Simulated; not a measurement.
# LiHg: structure and electronic properties

One table from this session's results is given with a row withheld; the runs are named, their logs left out.

Method: DFT r2SCAN, scalar-relativistic, plane waves, PAW.

### Starting point

It takes space group Pm-3m (No. 221, cubic). Conventional cell: a = 3.287 Å, b = 3.287 Å, c = 3.287 Å, α = 90.00°, β = 90.00°, γ = 90.00°. Li (site symmetry m-3m) has 8 Hg at 2.85 Å as nearest neighbours. Hg (site symmetry m-3m) is surrounded by 8 Li at 2.85 Å.

Structure file:

```
CELL_PARAMETERS angstrom
3.28700 0.00000 0.00000
0.00000 3.28700 0.00000
0.00000 0.00000 3.28700
ATOMIC_POSITIONS crystal
Li 0.00000 0.00000 0.00000
Hg 0.50000 0.50000 0.50000
```

Source of the structure: the Crystallography Open Database.

Set-up of the first run:

(A quick probe on a coarse mesh, which set the mesh and smearing, is not shown.)

The input, input.yaml:

```yaml
crystal:
  lattice:
    - [3.287, 0.0, 0.0]
    - [0.0, 3.287, 0.0]
    - [0.0, 0.0, 3.287]
  atoms:
    - { symbol: Li, position: [0.0, 0.0, 0.0] }
    - { symbol: Hg, position: [0.5, 0.5, 0.5] }
basis:
  ecutwfc: 500
kpoints:
  mp_grid: { grid: [12, 12, 12] }
hamiltonian:
  xc: r2scan
scf:
  occupations: { method: gaussian, width: 0.1 }
output:
  forces: true
  stress: true
  eigenvalues: true
relax:
  adjacent_minimum: "off"
  f_tol: 0.005
  max_steps: 80
  cell: { stress_tol: 0.05 }
```

Command:

```console
$ dft run input.yaml --threads 1 --pin off --max-ram 2560MiB --backend cpu --events-out ev --progress --plain --runs-dir out
```

Steps of the session up to this table: The relaxation; Static run: bands, density of states and charges; The cell scaled to 0.97 of its volume; Volume × 1.03; Volume × 0.94; The cell scaled to 1.06 of its volume.

One table of the session follows, with a row left open; its other results are not shown here.

It belongs to the step «Energy against volume». 

```
volume (Å³/atom)  energy above the lowest point (meV/atom)  pressure (GPa)
          16.812                                       8.4            2.69
          17.348                                       1.9            1.22
          17.885                                       0.0            0.00
          18.421                                         ?               ?
          18.958                                       6.6           -1.77
```

Estimate the missing values for volume (Å³/atom) = 18.421.

Worked estimate for «energy above the lowest point (meV/atom)». A straight line through the neighbours (17.885, 0.0) and (18.958, 6.6) gives 0.0 + (6.6 − 0.0) × (18.421 − 17.885) / (18.958 − 17.885) = 3.3; a parabola fitted to 3 rows on both sides gives 1.6.

The run gave: energy above the lowest point (meV/atom): 1.8; pressure (GPa): -1.00. In «energy above the lowest point (meV/atom)» the line misses by +1.5 and the parabola by -0.2.

Wall times with 2 atoms in the input, where recorded: r2SCAN single point (6 runs), 2.1 to 31 s each; r2SCAN cell relaxation, 26 s. They ran on one thread (processor not recorded). Each time covers all that its run computed. The program was a development build.
